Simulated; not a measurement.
Crystal: K2Te.

```
CELL_PARAMETERS angstrom
0.00000 4.07600 4.07600
4.07600 0.00000 4.07600
4.07600 4.07600 0.00000
ATOMIC_POSITIONS crystal
Te 0.00000 0.00000 0.00000
K 0.75000 0.75000 0.75000
K 0.25000 0.25000 0.25000
```

Base run:

| Item | Value |
| --- | --- |
| Program | unnamed code |
| Functional | HSE06 |
| Potentials or basis | built-in PAW |
| Cutoff | 420 eV (not typed: the program's choice for these potentials) |
| k mesh | 4 × 4 × 4 |
| Occupations | fermi-dirac, width 0.05 eV |
| Spin | no spin polarisation |

Its results: band gap on the k mesh 2.96 eV, indirect (least direct gap 3.01 eV); pressure 0.2 GPa.

Q: The run is repeated on the same cell with these changes: functional from HSE06 to PBE0. What comes out?

A: Band gap on the k mesh 3.63 eV, indirect (least direct gap 3.67 eV); pressure 0.2 GPa.

Caveats: spin-orbit coupling is left out, which moves the levels of the heavy elements; the PAW data sets come from PBE, with cores solved anew for the run's functional, which leaves a small shift of forces and pressure; the thresholds are loose for stress.

Wall time of the runs with 3 atoms in the input: PBE0 band structure, 42 s; HSE06 band structure, 43 s. They ran on one NVIDIA H100 GPU, with 2 threads of AMD EPYC 7R13 (Zen 3). This isn't a like-for-like benchmark. The hosts were shared, and the program was a development build.
